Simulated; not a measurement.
Ca2Ga2GeO7: ⁷³Ge NMR of the central transition

Cell: a Materials Project structure (computed, not necessarily an observed phase).

Space group P2_1 (No. 4); a = 5.2579, b = 7.9799, c = 7.9953 Å, β = 90.02°.

| site | Wyckoff | site symmetry | x | y | z |
| --- | --- | --- | --- | --- | --- |
| Ca1 | 2a | 1 | 0.5157 | 0.6582 | 0.5755 |
| Ca3 | 2a | 1 | 0.5138 | 0.3357 | 0.8963 |
| Ga5 | 2a | 1 | 0.0001 | 0.5005 | 0.2528 |
| Ga7 | 2a | 1 | 0.9671 | 0.8551 | 0.3954 |
| Ge | 2a | 1 | 0.9577 | 0.1437 | 0.1063 |
| O11 | 2a | 1 | 0.1987 | 0.5057 | 0.7519 |
| O13 | 2a | 1 | 0.3091 | 0.8602 | 0.3864 |
| O15 | 2a | 1 | 0.2875 | 0.1413 | 0.1051 |
| O17 | 2a | 1 | 0.2043 | 0.5920 | 0.0840 |
| O19 | 2a | 1 | 0.2123 | 0.4088 | 0.4103 |
| O21 | 2a | 1 | 0.7853 | 0.6626 | 0.3343 |
| O23 | 2a | 1 | 0.7984 | 0.3361 | 0.1521 |

One atom of each set is listed.

Computed with an electronic-structure code: DFT, r2SCAN, plane waves and PAW, scalar-relativistic, 500 eV cutoff, Γ-centred 4×3×3 k-points, Fermi–Dirac smearing 0.02 eV.

⁷³Ge has I = 9/2 and Q = -196.0 mb (Pyykkö 2018); at 14.1 T its Larmor frequency is ν₀ = 21.0 MHz. Only the quadrupole interaction is simulated: positions count from each site's isotropic chemical shift, and shift anisotropy, dipolar and J coupling are left out.

**Question.** Simulate the second-order pattern (static powder, Gaussian broadening 30 kHz) of site Ge (4 O at 1.73–1.79 Å).

**Answer.** The calculation gives C_Q = 37.0 MHz and η = 0.07, so ν_Q = 1.54 MHz and the centre of gravity lies at -4306 ppm (-90.5 kHz).

(offset (kHz), height): (-354.1, 1), (-336.0, 12), (-317.8, 48), (-299.7, 83), (-281.5, 100), (-263.4, 87), (-245.2, 68), (-227.0, 58), (-208.9, 52), (-190.7, 48), (-172.6, 45), (-154.4, 43), (-136.3, 41), (-118.1, 40), (-100.0, 39), (-81.8, 39), (-63.6, 38), (-45.5, 38), (-27.3, 38), (-9.2, 36), (9.0, 32), (27.1, 31), (45.3, 32), (63.5, 34), (81.6, 37), (99.8, 41), (117.9, 48), (136.1, 63), (154.2, 84), (172.4, 62), (190.5, 16), (208.7, 1)

At this cell the principal stresses reach 5 GPa in size with r2SCAN, which can matter for small gradients. The largest force is 0.5 eV/Å, so the atoms aren't at the calculated equilibrium and relaxing them would move these values.

The run took 3.8 min of wall time (3.8 min of CPU time) and 1.4 GiB at its peak, on 1 thread of Arm Neoverse V1 (aarch64; 8 cores open to the job, memory cap 2.5 GiB, no GPU), a shared host with a load of 0.5 a core.
